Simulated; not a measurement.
Cell and atoms are relaxed with the symmetry kept. Start:

```
Ti Te S
1.0
     3.51507    0.00000    0.00000
    -1.75753    3.04414    0.00000
     0.00000    0.00000    6.10675
Ti Te S
1 1 1
Cartesian
  0.0000 2.0294 0.2099
  0.0000 0.0000 4.4194
  1.7575 1.0147 1.4775
```

These are results of an electronic-structure code, DFT PBE+D3(BJ), scalar-relativistic, plane waves, PAW, not measurements.

Settings: cutoff 420 eV, Γ-centred mesh 15×15×8 on the computed 3-atom cell, Gaussian smearing of 0.10 eV; no spin polarisation.

Task: What does it relax to?

Result: The volume doesn't move by more than 0.01 Å³/atom to 21.78 Å³/atom, and the energy changes by under 0.1 meV/atom. Final structure:
```cif
data_structure
_symmetry_space_group_name_H-M 'P 1'
_symmetry_Int_Tables_number 1
_cell_length_a 3.5151
_cell_length_b 3.5151
_cell_length_c 6.1067
_cell_angle_alpha 90.000
_cell_angle_beta 90.000
_cell_angle_gamma 120.000
_cell_volume 65.34
loop_
_atom_site_label
_atom_site_type_symbol
_atom_site_fract_x
_atom_site_fract_y
_atom_site_fract_z
_atom_site_occupancy
Ti1 Ti 0.33333 0.66667 0.03437 1
Te1 Te 0.00000 0.00000 0.72368 1
S1 S 0.66667 0.33333 0.24195 1
```

Cost: 1 run of about 1.2 core-minutes, on Intel Xeon Platinum 8488C (Sapphire Rapids) (shared hosts).